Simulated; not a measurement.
# GeP: how well frozen cores do

Aim: solve GeP at one geometry with full-potential LAPW, frozen-core PAW and datasets made for this crystal, and see where they agree.

Program: an electronic-structure code. Level of theory: DFT PBE, scalar-relativistic. These are calculated values, not measurements.

## Step 1: The starting structure

It takes space group I4mm (No. 107, tetragonal). Conventional cell: a = 3.544 Å, b = 3.544 Å, c = 5.581 Å, α = 90.00°, β = 90.00°, γ = 90.00°. Ge (site symmetry 4mm) has 5 P at 2.38 to 2.54 Å as nearest neighbours. P (site symmetry 4mm) has 5 Ge at 2.38 to 2.54 Å as nearest neighbours.

Structure file:

```cif
data_structure
_symmetry_space_group_name_H-M 'I4mm'
_symmetry_Int_Tables_number 107
_cell_length_a 3.5440
_cell_length_b 3.5440
_cell_length_c 5.5810
_cell_angle_alpha 90.000
_cell_angle_beta 90.000
_cell_angle_gamma 90.000
_cell_volume 70.10
loop_
_atom_site_label
_atom_site_type_symbol
_atom_site_symmetry_multiplicity
_atom_site_Wyckoff_symbol
_atom_site_fract_x
_atom_site_fract_y
_atom_site_fract_z
_atom_site_occupancy
Ge1 Ge 2 a 0.00000 0.00000 0.00000 1
P1 P 2 a 0.00000 0.00000 0.42700 1
```

The file gives the conventional cell by its symmetry; the runs use the cell typed in the input.

The structure is an experimental refinement, used without relaxation.

Atoms are numbered in the order of the input: Ge1, P2.

## Step 2: Full-potential LAPW

The input, input.yaml:

```yaml
crystal:
  lattice:
    - [-1.772, 1.772, 2.7905]
    - [1.772, -1.772, 2.7905]
    - [1.772, 1.772, -2.7905]
  atoms:
    - { symbol: Ge, position: [0.0, 0.0, 0.0] }
    - { symbol: P, position: [0.427, 0.427, 0.0] }
kpoints:
  mp_grid: { grid: [13, 13, 13] }
  band_path:
    path:
      - [0.0, 0.0, 0.0]
      - [0.0, 0.0, 0.5]
      - [0.25, 0.25, 0.25]
      - [0.0, 0.5, 0.0]
      - [0.0, 0.0, 0.0]
      - [0.5, 0.5, -0.5]
      - [0.3508099478, 0.6491900522, -0.3508099478]
      - [-0.3508099478, 0.3508099478, 0.3508099478]
      - [0.0, 0.0, 0.0]
    npoints: 8
scf:
  occupations: { method: fermi_dirac, width: 0.05 }
hamiltonian:
  xc: pbe
  pseudopotentials: { kind: all_electron, lapw: { basis_error: 0.00025 } }
output:
  forces: true
  stress: true
  eigenvalues: true
  populations: true
  dos: { projected: true, de: 0.2, e_range: [-14, 8] }
```

The log of the run:

```text
Ge: projections on atomic orbitals take those of the free atom 1s2 2s2 2p6 3s2 3p6 3d10 4s2 4p2, of charge +0.00 (hamiltonian.pseudopotentials.projection_atoms)
P: projections on atomic orbitals take those of the free atom 1s2 2s2 2p6 3s2 3p3, of charge +0.00 (hamiltonian.pseudopotentials.projection_atoms)
LAPW: plane waves up to 9.126 Å⁻¹, error target 2.5e-4 eV per atom; small_component_spin mean_spin; P in spheres of 1.083 Å, 13 of its electrons in bands, Dirac shells []; Ge in spheres of 1.300 Å, 22 of its electrons in bands, Dirac shells []
Engine: dft
Pseudopotentials: kind: all_electron
Pseudopotential: Ge, LAPW, valence charge 22, Koelling and Harmon's equation, gaussian nucleus
Pseudopotential: P, LAPW, valence charge 13, Koelling and Harmon's equation, gaussian nucleus
Functional definition: PBE
  parameter kappa = 0.804
  parameter beta = 0.06672455060314922
  exchange = pbe_x(kappa = kappa, mu = beta*pi^2/3)
  correlation = pbe_c(beta = beta)
Crystal: 2 atoms, lattice volume = 35.049 Å³
Basis set: ecut = 317.28184639510005 eV, 461 PW (Γ), exchange–correlation at level 2
Bands: 22, of which v1, the nominal top of the filled ones, is band 18 counted from 1 (17 counted from 0)
Symmetry: 8 space group operations
Space group: I4mm (ITA 107), of the structure as read, at distance tolerance 3.3e-5 Å
k-points: 196 of 2197 (time reversal used)
Non-local potential: Ge, projectors of the file, none
Non-local potential: P, projectors of the file, none
Initial density: superposition of atomic densities (chi_scale 0.1, normalization cell, long waves kept (reshape's long-wave potential 0.00 eV rms))
Initial wavefunctions: plane waves of lowest kinetic energy (no species holds an atomic orbital)
Functional: x = pbe(κ = 0.804, μ = 0.2195149727645171), c = pbe(β = 0.06672455060314922)
iter 1 solved again at ethr=9.18e-4 eV; its pass at ethr=1.00e-1 eV (dr2=3.21e-1 eV) is discarded
SCF iter   1: F=—  HF=-66425.279049 eV  |F-HF|=—  |Δ(HF+E_count)|=         —  Δρ=2.82e-2  dr2=3.23e-1  ethr=9.18e-4  ⟨swp⟩=2.0  Hψ=28281  notcnv=0
preconditioner: auto → Kerker (q_TF=auto, 2.728 Å⁻¹)  [metal: Δε(μ)=0.018 eV  Ē_g=20.479 eV  σ=0.050 eV  W_gap=0.09  n_scr=14 (ndim 8)  ℏωp=27.3 eV  f_vac=0.000  D(μ)=0.46/eV (n_scr^D=0)]
SCF iter   2: F=—  HF=-66425.215970 eV  |F-HF|=—  |Δ(HF+E_count)|=   6.31e-2  Δρ=1.77e-2  dr2=1.20e-1  ethr=9.18e-4  ⟨swp⟩=2.0  Hψ=12548  notcnv=0
SCF iter   3: F=—  HF=-66425.204692 eV  |F-HF|=—  |Δ(HF+E_count)|=   1.13e-2  Δρ=7.75e-3  dr2=2.66e-2  ethr=3.43e-4  ⟨swp⟩=2.0  Hψ=12547  notcnv=0
SCF iter   4: F=—  HF=-66425.200462 eV  |F-HF|=—  |Δ(HF+E_count)|=         —  Δρ=2.95e-3  dr2=4.32e-3  ethr=7.60e-5  ⟨swp⟩=2.0  Hψ=12134  notcnv=0
the basis was enlarged: its passes take 296.8 KiB over the memory plan, 1 of 1 planned eigensolver slots
SCF iter   5: F=—  HF=-66425.199482 eV  |F-HF|=—  |Δ(HF+E_count)|=   9.81e-4  Δρ=1.03e-3  dr2=4.52e-4  ethr=1.23e-5  ⟨swp⟩=2.0  Hψ=11851  notcnv=0
iter 6 solved again at ethr=1.22e-7 eV; its pass at ethr=1.29e-6 eV (dr2=4.27e-5 eV) is discarded
SCF iter   6: F=—  HF=-66425.199707 eV  |F-HF|=—  |Δ(HF+E_count)|=   2.26e-4  Δρ=3.15e-4  dr2=4.27e-5  ethr=1.22e-7  ⟨swp⟩=2.0  Hψ=21011  notcnv=0
SCF iter   7: F=—  HF=-66425.199729 eV  |F-HF|=—  |Δ(HF+E_count)|=   2.17e-5  Δρ=9.40e-5  dr2=4.99e-6  ethr=1.22e-7  ⟨swp⟩=3.0  Hψ=12467  notcnv=0
SCF iter   8: F=—  HF=-66425.199729 eV  |F-HF|=—  |Δ(HF+E_count)|=   4.29e-7  Δρ=2.47e-5  dr2=2.03e-7  ethr=1.43e-8  ⟨swp⟩=3.0  Hψ=12163  notcnv=0
SCF iter   9: F=-66425.199729 eV  HF=-66425.199729 eV  |F-HF|=2.42e-9  |Δ(HF+E_count)|=   3.43e-8  Δρ=5.27e-6  dr2=9.59e-9  ethr=5.80e-10  ⟨swp⟩=2.0  Hψ=11688  notcnv=0
SCF 1 converged in 9 iterations: F = -66425.199729 eV  dr2 = 9.59e-9
the search or the solves at the SCF's close seem to have found levels that the self-consistency loop had missed (the run counts 1). By its estimate they hold under 1e-12 electrons; where the run keeps them, the occupations were computed again with them
NSCF: frozen V_eff on 65 k-points
SCF converged after 9 iterations
Free energy (F): -66425.199729 eV
Harris-Foulkes:  -66425.199729 eV  (|F-HF|=2.42e-9)
Internal energy: -66425.196431 eV  (E = F + TS)
E sigma→0 (E₀):  -66425.198080 eV
Entropy (-TS):   -0.003298 eV (-1.649 meV/atom)
Fermi energy:    11.606284 eV
--- Per-component energies (eV) ---
  E_band       = -1939.273859
  E_kinetic    = 67657.435267
  E_xc         = -2802.255625
  E_electrostatic = -131280.376073  (all electrons and nuclei)
  E_smearing   = -0.003298  (= −TS)
  E_closure    = 0.000000  (closes the sum)
  E_atoms      = -66415.424181  (free atoms, spherical and without spin; not in F)
  Σ components = -66425.199729   (vs F -66425.199729, Δ=0.00e0)
  Basis errors (estimates in eV, not in F): energy 1.1e-4 per atom: plane waves 9.9e-5 (5.6e-5 summed), levels above the bands 3.1e-63, relativity 1.5e-8, radial functions 1.1e-5, core shells 1.6e-11; eigenvalues (radial functions only) 2.2e-7; not estimated: angular momenta, meshes, grids; target (lapw.basis_error) 2.5e-4; muffin-tin radii P 1.083 Å, Ge 1.300 Å
--- Forces (eV/Å), atoms counted from 1 ---
  atom   1  Ge    -0.00000000     0.00000000     0.01565909
  atom   2  P      0.00000000     0.00000000    -0.01566524
  max |Σ_I F_I| component: 6.14e-6 eV/Å
--- Stress (GPa, compression-positive) ---
        2.220776       0.000000      -0.000000
        0.000000       2.220776       0.000000
       -0.000000       0.000000       4.818297
  P = ⅓ Tr σ = 3.0866 GPa (30.866 kbar)
--- Band table (eV; the first three rows and the last of 196) ---
  k-point 0: bands = ["-156.9980", "-152.2066", "-107.4898", "-107.4898", "-107.4700", "-99.3401", "-99.3401", "-99.3326", "-13.1152", "-13.1107", "-13.1096", "-13.0959", "-13.0959", "-2.8247", "10.3389", "10.3389", "10.4438", "10.7922", "15.6804", "16.3940", "16.3940", "17.0725"]
  k-point 1: bands = ["-156.9980", "-152.2066", "-107.4898", "-107.4898", "-107.4700", "-99.3401", "-99.3401", "-99.3326", "-13.1147", "-13.1116", "-13.1080", "-13.0964", "-13.0952", "-2.6959", "8.8654", "10.0372", "10.4771", "12.1715", "15.5997", "16.0686", "16.3225", "17.5944"]
  k-point 2: bands = ["-156.9980", "-152.2066", "-107.4898", "-107.4898", "-107.4700", "-99.3401", "-99.3401", "-99.3326", "-13.1159", "-13.1119", "-13.1037", "-13.0978", "-13.0932", "-2.3117", "7.5727", "9.3485", "9.8161", "13.5893", "14.8291", "15.3753", "16.1094", "18.6070"]
  k-point 195: bands = ["-156.9980", "-152.2066", "-107.4898", "-107.4898", "-107.4700", "-99.3401", "-99.3401", "-99.3326", "-13.1299", "-13.1139", "-13.1066", "-13.0816", "-13.0812", "0.2209", "3.4723", "7.0698", "8.2929", "9.1247", "14.6193", "19.9458", "20.5213", "21.3223"]
--- Löwdin populations: 2 sites ---
  site symbol       q [e]
     0     Ge     31.8866
     1      P     15.0358
  spilling = 0.001651 (of n_electrons = 47.000000)
```

It took 73 s on 1 thread, shared host.

In short: pressure 3.09 GPa; no gap; largest force 0.016 eV/Å.

At the corners of the path (eV, zero at the Fermi level):

```csv
point,band 15,band 16,band 17,band 18,band 19,band 20,band 21
Γ,-1.27,-1.27,-1.16,-0.81,4.07,4.79,4.79
X,-6.80,-6.37,-4.40,-3.18,1.64,7.27,10.61
P,-7.57,-5.86,-5.86,-0.47,2.97,5.16,5.16
N,-9.68,-2.10,-0.49,1.07,1.51,2.36,3.20
Γ,-1.27,-1.27,-1.16,-0.81,4.07,4.79,4.79
M,-8.12,-3.58,-3.38,-3.38,2.70,9.15,9.15
S,-9.06,-5.95,-2.38,-0.36,4.68,5.84,7.52
S0,-9.06,-5.95,-2.38,-0.36,4.68,5.84,7.52
Γ,-1.27,-1.27,-1.16,-0.81,4.07,4.79,4.79
```

States per cell, counted by energy window (eV from the Fermi level, on a grid of 0.20 eV):

```csv
from,to,total,P 3p,Ge 4p,Ge 4s,P 3s
-10,-9,0.15,0.06,0.01,0.07,0.01
-9,-8,0.71,0.22,0.07,0.32,0.09
-8,-7,0.56,0.16,0.07,0.22,0.11
-7,-6,0.37,0.12,0.06,0.11,0.08
-6,-5,0.61,0.28,0.21,0.07,0.05
-5,-4,0.77,0.38,0.28,0.06,0.04
-4,-3,1.02,0.56,0.36,0.05,0.04
-3,-2,1.09,0.63,0.36,0.05,0.04
-2,-1,1.01,0.59,0.29,0.06,0.04
-1,0,0.64,0.30,0.20,0.09,0.03
0,1,0.52,0.19,0.17,0.10,0.03
1,2,0.64,0.23,0.21,0.11,0.05
2,3,0.89,0.19,0.44,0.04,0.08
3,4,1.31,0.31,0.55,0.06,0.10
4,5,1.18,0.30,0.45,0.05,0.06
```

## Step 3: Frozen-core PAW

Changes to input.yaml since step 2:

```diff
@@ -26,3 +26,3 @@
   xc: pbe
-  pseudopotentials: { kind: all_electron, lapw: { basis_error: 0.00025 } }
+  pseudopotentials: { kind: paw }
 output:
@@ -31,3 +31,5 @@
   eigenvalues: true
+  efg: { contact_densities: true }
   populations: true
+  bader: true
   dos: { projected: true, de: 0.2, e_range: [-14, 8] }
```

The log of the run (excerpt; [...] marks lines left out):

```text
[...]
Pseudopotentials: kind: paw
Pseudopotential: Ge, paw, valence charge 14, recommended cutoff 420 eV (normal)
Pseudopotential: P, paw, valence charge 5, recommended cutoff 420 eV (normal)
[... 1 set-up line as earlier in the session ...]
[...]
Crystal: 2 atoms, lattice volume = 35.049 Å³
Basis set: ecut = 420 eV, 673 PW (Γ), exchange–correlation on 54×54×54 points (8 copies of the dense FFT grid, shifted against one another)
Bands: 14, of which v1, the nominal top of the filled ones, is band 10 counted from 1 (9 counted from 0)
[... 2 set-up lines as earlier in the session ...]
k-points: 196 of 2197 (time reversal used)
[...]
SCF iter   1: F=—  HF=-5050.578683 eV  |F-HF|=—  |Δ(HF+E_count)|=         —  Δρ=1.14e-3  dr2=2.27e-4  ethr=1.77e-3  ⟨swp⟩=6.1  Hψ=17152  notcnv=0
[...]
  P = ⅓ Tr σ = 3.0716 GPa (30.716 kbar)
--- PAW observables at the nuclei: V_zz in 10²¹ V/m², potentials from the cell's mean, atoms counted from 1 ---
  atom   1  Ge V_zz =    -3.088853   η = 0.0000   by run symmetry: allowed
            electrostatic potential = -4323.129066 V   contact ρ = 210267.542561 e/Å³
  atom   2  P  V_zz =    -2.125813   η = 0.0000   by run symmetry: allowed
            electrostatic potential = -1496.674552 V   contact ρ = 16024.645669 e/Å³
--- Band table (eV; the first three rows and the last of 196) ---
  k-point 0: bands = ["-14.5690", "-14.5654", "-14.5635", "-14.5492", "-14.5492", "-4.2932", "8.8694", "8.8694", "8.9767", "9.3222", "14.2091", "14.9235", "14.9235", "15.6033"]
[...]
--- Löwdin populations: 2 sites ---
  site symbol       q [e]
     0     Ge     13.8993
     1      P      5.0215
  spilling = 0.004165 (of n_electrons = 19.000000)
--- Bader charges: 2 sites ---
  site symbol  charge [e]  shift [e]
     0     Ge      0.6009     0.0020
     1      P     -0.6009     0.0020
  estimated error of the sums over rays = 3.9e-4 e
```

Wall time 26 s (1 thread, shared host).

In short: pressure 3.07 GPa; no gap; largest force 0.013 eV/Å; Vzz Ge1 -3.09 (η = 0.00), P2 -2.13 (η = 0.00) (10²¹ V/m²).

```csv
atom,Bader charge (e),basin volume (Å³)
Ge1,+0.60,15.42
P2,-0.60,19.63
```

## Step 4: Datasets made for this crystal

Changes to input.yaml since step 3:

```diff
@@ -26,3 +26,3 @@
   xc: pbe
-  pseudopotentials: { kind: paw }
+  pseudopotentials: { kind: all_electron, datasets: crystal }
 output:
@@ -32,4 +32 @@
   efg: { contact_densities: true }
-  populations: true
-  bader: true
-  dos: { projected: true, de: 0.2, e_range: [-14, 8] }
```

The log of the run (excerpt; [...] marks lines left out):

```text
[...]
[... 1 set-up line as earlier in the session ...]
Pseudopotential: Ge, paw, valence charge 14, recommended cutoff 200 eV (normal), Koelling and Harmon's equation, gaussian nucleus
Pseudopotential: P, paw, valence charge 5, recommended cutoff 200 eV (normal), Koelling and Harmon's equation, gaussian nucleus
[... 1 set-up line as earlier in the session ...]
[...]
Crystal: 2 atoms, lattice volume = 35.049 Å³
Basis set: ecut = 200 eV, 239 PW (Γ), exchange–correlation on 40×40×40 points (8 copies of the dense FFT grid, shifted against one another)
Bands: 9, of which v1, the nominal top of the filled ones, is band 5 counted from 1 (4 counted from 0)
[... 2 set-up lines as earlier in the session ...]
k-points: 196 of 2197 (time reversal used)
[...]
--- Forces (eV/Å), atoms counted from 1 ---
  atom   1  Ge    -0.00000000    -0.00000000     0.01552354
  atom   2  P      0.00000000     0.00000000    -0.01552896
[...]
--- Stress (GPa, compression-positive) ---
        2.220276       0.000000      -0.000000
        0.000000       2.220276       0.000000
       -0.000000      -0.000000       4.819167
  P = ⅓ Tr σ = 3.0866 GPa (30.866 kbar)
  It holds what live shells' own plane waves past their cutoff add
--- PAW observables at the nuclei: V_zz in 10²¹ V/m², potentials from the cell's mean, atoms counted from 1 ---
  atom   1  Ge V_zz =    -3.074295   η = 0.0000   by run symmetry: allowed
            electrostatic potential = -4323.050733 V   contact ρ = 210337.597808 e/Å³
  atom   2  P  V_zz =    -2.110682   η = 0.0000   by run symmetry: allowed
            electrostatic potential = -1496.567519 V   contact ρ = 16037.595801 e/Å³
--- Band table (eV; the first three rows and the last of 196) ---
  k-point 0: bands = ["-2.8247", "10.3389", "10.3389", "10.4438", "10.7922", "15.6805", "16.3941"]
[...]
```

It took 20 s on 1 thread, shared host.

Result: pressure 3.09 GPa; no gap; largest force 0.016 eV/Å; Vzz Ge1 -3.07 (η = 0.00), P2 -2.11 (η = 0.00) (10²¹ V/m²).

```csv
atom,contact density (e/Å³)
Ge1,210337.6
P2,16037.6
```

## Step 5: Side by side

```
          method  pressure (GPa)  largest force (eV/Å)  Vzz Ge1 (10²¹ V/m²)  Vzz P2 (10²¹ V/m²)  SCF cycles, all passes
            LAPW            3.09                 0.016                    –                   –                       9
             PAW            3.07                 0.013                -3.09               -2.13                       6
crystal datasets            3.09                 0.016                -3.07               -2.11                       8
```

## Step 6: Summary of results

| quantity | value |
| --- | --- |
| pressure | LAPW 3.09, PAW 3.07, crystal datasets 3.09 GPa |
| gap (LAPW) | none |
| largest force | LAPW 0.016, PAW 0.013, crystal datasets 0.016 eV/Å |
| Bader charges (PAW) | Ge1 +0.60, P2 -0.60 e |

**Reading.** At this geometry the cell is under compression of 3.1 GPa, so it would expand if let go. With 35 electrons in the bands of a cell, and no spin, a band must be partly filled: it is a metal at this level. Within 0.3 eV of the Fermi level the largest projected share is Ge 4p (37 %). The projection holds only the free atom's occupied shells (Ge 4s, Ge 4p, P 3s, P 3p in this range). The field gradient at Ge1, the largest by crystal datasets, is -3.09 by PAW and -3.07 by crystal datasets (10²¹ V/m²), within 5 %. PAW lies -0.02 GPa from LAPW in pressure. The price, with the outputs that each input asks for: 73 s for LAPW against 26 s for PAW, about 2.7 to one.
